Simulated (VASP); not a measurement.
# TiSe2 (P-3m1) in VASP: further runs, part 2 of 2

VASP 6.6.1. The steps go on from the part before.

**3. Single point, PBEsol**

The COD entry that gives the cell may itself be a prediction, so a difference from it is no test against experiment.

INCAR

```
PREC = Accurate ; ENCUT = 550
EDIFF = 1E-6 ; ISMEAR = 0
SIGMA = 0.02 ; LREAL = False
LASPH = True ; NELM = 60
ALGO = Fast ; ISIF = 2
LWAVE = False ; LCHARG = True
GGA = PS ; LELF = True
LVHAR = True ; NBANDS = 19
```

KPOINTS

```
regular mesh
0
Gamma
  9 9 5
```

POSCAR

```
TiSe2
3.536
    1.000000000000      0.000000000000      0.000000000000
   -0.500000000000      0.866025403790      0.000000000000
    0.000000000000      0.000000000000      1.697963800905
Se Ti
2 1
Direct
    0.6666666667      0.3333333333      0.7448000000
    0.3333333333      0.6666666667      0.2552000000
    0.0000000000      0.0000000000      0.0000000000
```

Potentials or basis: VASP PAW PBE potentials, release 64 (Se_GW, Ti_sv_GW).

Launch:

```sh
cat potpaw_PBE.64/Se_GW/POTCAR potpaw_PBE.64/Ti_sv_GW/POTCAR > POTCAR
mpirun -np 1 vasp_std > vasp.out
```

It took 96 s on 1 thread of Intel Xeon Platinum 8488C (Sapphire Rapids), shared host; peak memory 0.25 GiB.

The run converged. Its results:

- Free energy: -21.6900 eV
- Pressure: -2.6 GPa
- Largest force: 0.083 eV/Å
- Band gap on the k mesh: none (metal or under the smearing width)

Forces in eV/Å, atoms in the order of the input:
```
Se   0.000  0.000  0.083
Se   0.000  0.000 -0.083
Ti   0.000  0.000  0.000
```

Stress tensor (GPa, compression positive):
```
-3.06  0.00  0.00
 0.00 -3.06  0.00
 0.00  0.00 -1.66
```

Levels at points of the mesh, in eV from the Fermi level:
```
           k point  band 8  band 9  band 10  band 11  band 12  band 13  band 14  band 15  band 16  band 17
(0.00, 0.00, 0.00)   -2.32   -2.32     0.19     0.44     0.44     0.48     0.48     0.62     3.34     3.34
```

Caveat: the PAW data sets were made with another functional, which shifts forces and pressure a little; this functional lacks dispersion, which binds the layers, so the pressure and a relaxed spacing across them are unreliable.

**4. Single point, PBEsol**

run.py

```python
from ase.calculators.vasp import Vasp
from ase.dft.bandgap import bandgap
from ase.io import read

atoms = read('TiSe2.xyz')
calc = Vasp(
    directory='calc',
    xc='pbesol',
    pp='PBE',
    setups='gw',
    prec='Accurate',
    encut=550,
    ediff=1e-06,
    ismear=0,
    sigma=0.02,
    lreal=False,
    lasph=True,
    nelm=60,
    algo='Normal',
    isif=2,
    lwave=False,
    lcharg=False,
    kpts=[9, 9, 5],
    gamma=True,
)
atoms.calc = calc

print('energy (eV):', atoms.get_potential_energy())
print('free energy (eV):', atoms.get_potential_energy(force_consistent=True))
print('forces (eV/A):')
print(atoms.get_forces())
print('stress (eV/A^3, Voigt):', atoms.get_stress())
print('Fermi level (eV):', calc.get_fermi_level())
gap, top, bottom = bandgap(calc)
print('band gap (eV):', gap, 'from (spin, k, band)', top, 'to', bottom)
```

TiSe2.xyz

```xyz
3
Lattice="3.5360000000 0.0000000000 0.0000000000 -1.7680000000 3.0622658278 0.0000000000 0.0000000000 0.0000000000 6.0040000000" Properties=species:S:1:pos:R:3 pbc="T T T"
Se     1.7680000002      1.0207552758      4.4717792000
Se    -0.0000000002      2.0415105520      1.5322208000
Ti     0.0000000000      0.0000000000      0.0000000000
```

Potentials or basis: VASP PAW PBE potentials, release 64 (Se_GW, Ti_sv_GW).

Launch:

```sh
python run.py
```

What it wrote:

```text
energy (eV): -21.68980588
free energy (eV): -21.68995463
forces (eV/A):
[[-0.         -0.          0.08338892]
 [-0.          0.         -0.08338892]
 [ 0.          0.          0.        ]]
stress (eV/A^3, Voigt): [ 0.01897408  0.01897408  0.0101493  -0.         -0.          0.        ]
Fermi level (eV): 4.66699115
band gap (eV): 0.0 from (spin, k, band) (None, None, None) to (None, None, None)
```

OUTCAR:

```text
ENCUT = 550.000000
   EDIFF = 1.00e-06
   GGA = PS
   PREC = Accurate
   ISIF = 2
   ISMEAR = 0
   NELM = 60
   LASPH = .TRUE.
   LREAL = .FALSE.

 ion  position               nearest neighbor table
   1  0.667  0.333  0.745-   3 2.55   3 2.55   3 2.55
   2  0.333  0.667  0.255-   3 2.55   3 2.55   3 2.55
   3  0.000  0.000  0.000-   1 2.55   2 2.55   1 2.55   2 2.55   1 2.55   2 2.55

  LATTYP: Found a hexagonal cell.
 ALAT       =     3.5360000000
 C/A-ratio  =     1.6979638009

  Lattice vectors:

 A1 = (   3.5360000000,   0.0000000000,   0.0000000000)
 A2 = (  -1.7680000000,   3.0622658278,   0.0000000000)
 A3 = (   0.0000000000,   0.0000000000,   6.0040000000)

Analysis of symmetry for initial positions (statically):
=====================================================================
 Subroutine PRICEL returns:
 Original cell was already a primitive cell.

 Routine SETGRP: Setting up the symmetry group for a
 hexagonal supercell.

 Subroutine GETGRP returns: Found 12 space group operations
 (whereof 12 operations were pure point group operations)
[... 162 lines left out ...]
  ext. energy  EPLUGINS =         0.00000000
  ---------------------------------------------------
  free energy    TOTEN  =       -21.68995463 eV

  energy without entropy =      -21.68965713  energy(sigma->0) =      -21.68980588

 E-fermi :   4.6670     XC(G=0): -10.1743

 val. band max:        4.6625203657   @ k =   0.0000   0.4444   0.2000
 cond. band min:       4.6800081386   @ k =   0.0000   0.3333   0.4000
 fundamental gap:      0.0174877728
 Fermi energy:         4.6669911465

 k-point     1 :       0.0000    0.0000    0.0000
  band No.  band energies     occupation
      1     -52.6750      2.00000
      2     -29.0084      2.00000
      3     -28.9952      2.00000
      4     -28.9952      2.00000
      5      -9.3131      2.00000
      6      -7.8683      2.00000
[... 433 lines left out ...]
      3     -29.0118      2.00000
      4     -28.9955      2.00000
      5      -8.4295      2.00000
      6      -7.7001      2.00000
[... 8 lines left out ...]
     15       6.4445      0.00000
     16       7.1704      0.00000

 [... further k-points ...]
[... 5 lines left out ...]
  --------------------------------------------------------------------------------------
  -------------------------------------------------------------------------------------
  Total       -1.2335491     -1.2335491     -0.6598295      0.0000000      0.0000000      0.0000000
  in kB      -30.3998321    -30.3998321    -16.2609713      0.0000000      0.0000000      0.0000000
  external PRESSURE =     -25.6868785 kB  Pullay stress =       0.0000000 kB

 VOLUME and BASIS-vectors are now :
 -----------------------------------------------------------------------------
  energy-cutoff  :      550.00
  volume of cell :       65.01
      direct lattice vectors                 reciprocal lattice vectors
     3.536000000  0.000000000  0.000000000     0.282805430  0.163277791  0.000000000
    -1.768000000  3.062265828  0.000000000     0.000000000  0.326555582  0.000000000
     0.000000000  0.000000000  6.004000000     0.000000000  0.000000000  0.166555630

 POSITION                                       TOTAL-FORCE (eV/Angst)
 -----------------------------------------------------------------------------------
      1.76800      1.02076      4.47178        -0.000000     -0.000000      0.083389
     -0.00000      2.04151      1.53222        -0.000000      0.000000     -0.083389
      0.00000      0.00000      0.00000         0.000000      0.000000      0.000000
 -----------------------------------------------------------------------------------
    total drift:                                0.000000     -0.000000     -0.000000

  FREE ENERGIE OF THE ION-ELECTRON SYSTEM (eV)
  ---------------------------------------------------
  free  energy   TOTEN  =       -21.6899546255 eV

  energy  without entropy=      -21.6896571329  energy(sigma->0) =      -21.68980588
```

INCAR:

```text
ENCUT = 550.000000
SIGMA = 0.020000
EDIFF = 1.00e-06
ALGO = Normal
GGA = PS
PREC = Accurate
ISIF = 2
ISMEAR = 0
NELM = 60
LASPH = .TRUE.
LCHARG = .FALSE.
LWAVE = .FALSE.
LREAL = .FALSE.
```

It took 53 s on 1 thread of Intel Xeon Platinum 8488C (Sapphire Rapids), shared host; peak memory 0.24 GiB.

What came out:

```
Free energy            : -21.6900 eV
Pressure               : -2.6 GPa
Largest force          : 0.083 eV/Å
Band gap on the k mesh : none (metal or under the smearing width)
```

Forces on the atoms (eV/Å):
```
Se   0.000  0.000  0.083
Se   0.000  0.000 -0.083
Ti   0.000  0.000  0.000
```

Caveat: the PAW data sets were made with another functional, which shifts forces and pressure a little; this functional lacks dispersion, which binds the layers, so the pressure and a relaxed spacing across them are unreliable.

**5. Electron localisation function, r2SCAN**

INCAR

```
SYSTEM = TiSe2
PREC     = Accurate       ! precision mode
ENCUT    = 520            ! plane-wave cutoff, eV
EDIFF    = 1E-6           ! SCF threshold, eV
ISMEAR   = -1             ! smearing method
SIGMA    = 0.1            ! smearing width, eV
LREAL    = .FALSE.        ! projectors in reciprocal space
LASPH    = .TRUE.         ! aspherical terms in the spheres
NELM     = 100            ! most SCF steps
ALGO     = Normal         ! electronic algorithm
ISIF     = 2              ! what is computed and relaxed
LWAVE    = .FALSE.        ! write WAVECAR
LCHARG   = .TRUE.         ! write CHGCAR
METAGGA  = R2SCAN         ! meta-GGA
LMIXTAU  = .TRUE.       
LELF     = .TRUE.         ! ELF
BMIX     = 0.5
```

KPOINTS

```
regular mesh
0
G
  9 9 5
  0 0 0
```

POSCAR

```
TiSe2
1.0
    3.5360000000      0.0000000000      0.0000000000
   -1.7680000000      3.0622658278      0.0000000000
    0.0000000000      0.0000000000      6.0040000000
Se Ti
2 1
Direct
    0.6666666667      0.3333333333      0.7448000000
    0.3333333333      0.6666666667      0.2552000000
    0.0000000000      0.0000000000      0.0000000000
```

Potentials or basis: VASP PAW PBE potentials, release 64 (Se, Ti_sv).

Launch:

```sh
cat potpaw_PBE.64/Se/POTCAR potpaw_PBE.64/Ti_sv/POTCAR > POTCAR
mpirun -np 1 vasp_std > vasp.out
```

It took 2.6 min on 1 thread of Intel Xeon Platinum 8488C (Sapphire Rapids), shared host; peak memory 0.23 GiB.

The run converged. Its results:

| Quantity | Value |
| --- | --- |
| Free energy | -45.4787 eV |
| Pressure | 1.0 GPa |
| Largest force | 0.138 eV/Å |
| Band gap on the k mesh | none (metal or under the smearing width) |

Forces on the atoms (eV/Å):
```
Se   0.000  0.000  0.138
Se   0.000  0.000 -0.138
Ti   0.000  0.000  0.000
```

Stress tensor (GPa, compression positive):
```
1.10 0.00 0.00
0.00 1.10 0.00
0.00 0.00 0.83
```

Levels at points of the mesh, in eV from the Fermi level:
| k point | band 8 | band 9 | band 10 | band 11 | band 12 | band 13 | band 14 | band 15 | band 16 |
| --- | --- | --- | --- | --- | --- | --- | --- | --- | --- |
| (0.00, 0.00, 0.00) | -2.58 | -2.58 | 0.04 | 0.33 | 0.33 | 0.52 | 0.52 | 0.79 | 3.36 |

Caveat: the PAW data sets were made with another functional, which shifts forces and pressure a little.

**6. Summary**

```csv
task,level,potentials or basis,cutoff (eV),smearing,other keys,gap on the mesh (eV),pressure (GPa),largest force (eV/Å)
single point,PBEsol,"VASP PAW PBE potentials, release 64 (Se_GW, Ti_sv_GW)",550,gaussian 0.05 eV,-,none,-2.6,0.08
single point,PBEsol,"VASP PAW PBE potentials, release 64 (Se_GW, Ti_sv_GW)",550,gaussian 0.02 eV,-,none,-2.6,0.08
electron localisation function,r2SCAN,"VASP PAW PBE potentials, release 64 (Se, Ti_sv)",520,fermi-dirac 0.1 eV,BMIX = 0.5,none,1.0,0.14
```

Alike in all rows: no spin polarisation; cell as given; k mesh 9 × 9 × 5.

Caveats: the PAW data sets were made with another functional, which shifts forces and pressure a little; this functional lacks dispersion, which binds the layers, so the pressure and a relaxed spacing across them are unreliable (some runs).

Absolute energies hang on the potentials; compare differences alone.
